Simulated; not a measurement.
One structure, 3 elements: TaO2, TaS2, TaSe2

Plane-wave DFT with scalar-relativistic PAW potentials, cutoff 420 eV, Γ-centred meshes chosen by cell and gap, Gaussian smearing with energies taken to zero width. Every cell was relaxed (cell and atoms) in a run of its own, within the symmetry of its start. Functional: PBEsol.

All members share space group R-3m and the same sites; only the element on one set of sites changes (O, S, Se). Members needn't be the stable form of their composition. Energies over the elements, where given, are against the elements' standard states in the same functional (H₂, N₂, O₂ and halogens uncorrected, Hg as a solid). The first member:

Space group R-3m:H (No. 166). a = 3.010 Å, b = 3.010 Å, c = 15.207 Å, α = 90.00°, β = 90.00°, γ = 120.00°
| atom | site | symmetry | x | y | z |
| --- | --- | --- | --- | --- | --- |
| Ta | 3a | -3m | 0.0000 | 0.0000 | 0.0000 |
| O | 6c | 3m | 0.3333 | 0.6667 | 0.9265 |

| compound | V (Å³/atom) | a (Å) | c (Å) | energy over elements (eV/atom) |
| --- | --- | --- | --- | --- |
| TaO2 | 13.26 | 3.010 | 15.207 | -2.375 |
| TaSe2 | 21.88 | 3.422 | 19.416 | -0.811 |

Q: Predict the member with S.

A: V (Å³/atom) 19.55, a (Å) 3.320, c (Å) 18.426, energy over elements (eV/atom) -1.093. Interpolating linearly in period between O and Se would give 17.57 Å³/atom (10.1 % too small), with -1.593 eV/atom over the elements. Over the whole series the volume grows at each step down the group; all are metallic on the mesh; binding against the elements weakens. Less electronegative, larger anions gain less from charge transfer and lattice energy, in line with the weaker binding.

Spin-orbit coupling is left out, which matters for the bands of heavy elements. Each cell of TaO2, TaS2, TaSe2 holds layers, and where no dispersion correction was added their binding is poorly described. Spin polarisation was left out, and a magnetic state may lie lower.

Run times: 7 timed runs behind this took 4.1 s to 3.6 min of wall time each (median 6.6 s), on 1 to 8 threads of Intel Xeon 6975P-C (Granite Rapids), where recorded. Some hosts were shared, so the times are rough. The program was a development build.
